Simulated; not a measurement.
# Y2Ge2O7: a single-point run

Wanted: field gradients for Y2Ge2O7.

Computed with an electronic-structure code (Kohn-Sham DFT, with the functional, basis and potentials that each input names, unless a step's input says otherwise).

2 further runs of the same task are left out: 1 that didn't finish, 1 set aside as unsound or not needed.

## 1. The starting structure

Symmetry: Fd-3m, No. 227, cubic system. Conventional cell: a = 9.920 Å, b = 9.920 Å, c = 9.920 Å, α = 90.00°, β = 90.00°, γ = 90.00°. Y (site symmetry -3m) has 8 O at 2.15 to 2.46 Å as nearest neighbours. Ge (site symmetry -3m) has 6 O at 1.91 Å as nearest neighbours. Around O (site symmetry 2mm) lie 2 Ge at 1.91 Å and 2 Y at 2.46 Å. Around O (site symmetry -43m) lie 4 Y at 2.15 Å.

Coordinates:

```xyz
22
Lattice="0.0000 4.9601 4.9601 4.9601 0.0000 4.9601 4.9601 4.9601 0.0000" Properties=species:S:1:pos:R:3 pbc="T T T"
Y     3.7201    1.2400    3.7201
Y     3.7201    3.7201    1.2400
Y     1.2400    3.7201    3.7201
Y     1.2400    1.2400    1.2400
Ge    6.2001    6.2001    6.2001
Ge    6.2001    3.7201    3.7201
Ge    3.7201    3.7201    6.2001
Ge    3.7201    6.2001    3.7201
O     6.9598    4.9601    4.9601
O     9.4398    7.4401    7.4401
O     4.9601    4.9601    6.9598
O     4.9601    4.9601    2.9604
O     0.0000    0.0000    0.0000
O     4.9601    2.9604    4.9601
O     4.9601    6.9598    4.9601
O     7.4401    9.4398    7.4401
O     7.4401    7.4401    5.4404
O     7.4401    7.4401    9.4398
O     2.4800    2.4800    2.4800
O     7.4401    5.4404    7.4401
O     2.9604    4.9601    4.9601
O     5.4404    7.4401    7.4401
```

## 2. The run

The input, input.yaml:

```yaml
crystal:
  lattice:
    - [0.0, 4.96008398, 4.96008398]
    - [4.96008398, 0.0, 4.96008398]
    - [4.96008398, 4.96008398, 0.0]
  atoms:
    - { symbol: "Y", position: [0.125, 0.625, 0.125] }
    - { symbol: "Y", position: [0.125, 0.125, 0.625] }
    - { symbol: "Y", position: [0.625, 0.125, 0.125] }
    - { symbol: "Y", position: [0.125, 0.125, 0.125] }
    - { symbol: Ge, position: [0.625, 0.625, 0.625] }
    - { symbol: Ge, position: [0.125, 0.625, 0.625] }
    - { symbol: Ge, position: [0.625, 0.625, 0.125] }
    - { symbol: Ge, position: [0.625, 0.125, 0.625] }
    - { symbol: O, position: [0.29841889, 0.70158111, 0.70158111] }
    - { symbol: O, position: [0.54841889, 0.95158111, 0.95158111] }
    - { symbol: O, position: [0.70158111, 0.70158111, 0.29841889] }
    - { symbol: O, position: [0.29841889, 0.29841889, 0.70158111] }
    - { symbol: O, position: [0.0, 0.0, 0.0] }
    - { symbol: O, position: [0.29841889, 0.70158111, 0.29841889] }
    - { symbol: O, position: [0.70158111, 0.29841889, 0.70158111] }
    - { symbol: O, position: [0.95158111, 0.54841889, 0.95158111] }
    - { symbol: O, position: [0.54841889, 0.54841889, 0.95158111] }
    - { symbol: O, position: [0.95158111, 0.95158111, 0.54841889] }
    - { symbol: O, position: [0.25, 0.25, 0.25] }
    - { symbol: O, position: [0.54841889, 0.95158111, 0.54841889] }
    - { symbol: O, position: [0.70158111, 0.29841889, 0.29841889] }
    - { symbol: O, position: [0.95158111, 0.54841889, 0.54841889] }
kpoints:
  mp_grid: { grid: [4, 4, 4] }
scf:
  occupations: { method: fermi_dirac, width: 0.02 }
hamiltonian:
  xc: pbe
  pseudopotentials: { kind: nc, accuracy: standard }
  dispersion: d4
output:
  forces: true
  stress: true
  populations: true
  efg:
    quadrupole_moments_barn: { Ge: -0.196, O: -0.02558 }
    contact_densities: true
```

Started as:

```sh
dft run input.yaml --threads 1 --pin off --max-ram 2560MiB --backend cpu --events-out ev --progress --plain --runs-dir out
```

Standard output:

```text
Error: output.efg without hamiltonian.pseudopotentials.kind: paw|paw_fr|all_electron or hamiltonian.pseudopotentials.kind: all_electron — the all-electron EFG reconstruction needs the PAW one-centre densities; drop the efg request, or set kind: paw (paw_fr under spin-orbit coupling) (under a functional that reads the kinetic-energy density, kind: paw is refused in some combinations and carries risks of its own in the rest: see hamiltonian.xc for the refusals and hamiltonian.pseudopotentials.kind for the risks, both in the input reference; kind: paw is refused beside gw.static_remainder)
```

Run time: 0.02 s. Hardware: 1 thread of Arm Neoverse N1, shared host; peak memory 0.06 GiB.

## 3. What went wrong

The program refused the input before any cycle. Its message: «output.efg without hamiltonian.pseudopotentials.kind: paw|paw_fr|all_electron or hamiltonian.pseudopotentials.kind: all_electron — the all-electron EFG reconstruction needs the PAW one-centre densities; drop the efg request ...»

The program refuses this combination of settings.

Remedy: choose a set-up that the feature supports.

## 4. What came out

| quantity | value |
| --- | --- |
| ending | refused |
| cause | not implemented for this set-up |

No usable result came of this input.
